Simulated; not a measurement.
## Rb₂NaGaF₆ (Fm-3m), zone-centre modes

Computed with DFT PBEsol, scalar-relativistic, plane waves, PAW. Settings: plane waves to 420 eV, k-mesh 6×6×6 (Γ-centred), Gaussian smearing 0.05 eV. No spin polarisation.

Zero of the scan (relaxed at this level; it needn't be the usual structure):

```
Rb Na Ga F
1.0
     0.00000    4.20168    4.20168
     4.20168    0.00000    4.20168
     4.20168    4.20168    0.00000
Rb Na Ga F
2 1 1 6
Direct
  0.75000 0.75000 0.75000
  0.25000 0.25000 0.25000
  0.50000 0.50000 0.50000
  0.00000 0.00000 0.00000
  0.77262 0.22738 0.22738
  0.22738 0.22738 0.77262
  0.22738 0.77262 0.77262
  0.22738 0.77262 0.22738
  0.77262 0.22738 0.77262
  0.77262 0.77262 0.22738
```

Harmonic modes by finite displacements of 0.02 Å, without the LO–TO term.

(1) At this geometry, is the structure stable against these modes?

(2) List the wavenumbers in cm⁻¹.

Answers

(1) Yes: no mode is imaginary beyond 10 cm⁻¹, and only the three translations lie near zero.

(2) 0, 0, 0, 82, 82, 82, 87, 87, 87, 101, 101, 101, 174, 174, 174, 200, 200, 200, 260, 260, 260, 272, 272, 272, 353, 353, 461, 461, 461, 516.

Cost: 1 run of about 4.7 core-minutes, on Intel Xeon Processor @ 2.50GHz (Skylake/Cascade Lake) (shared hosts).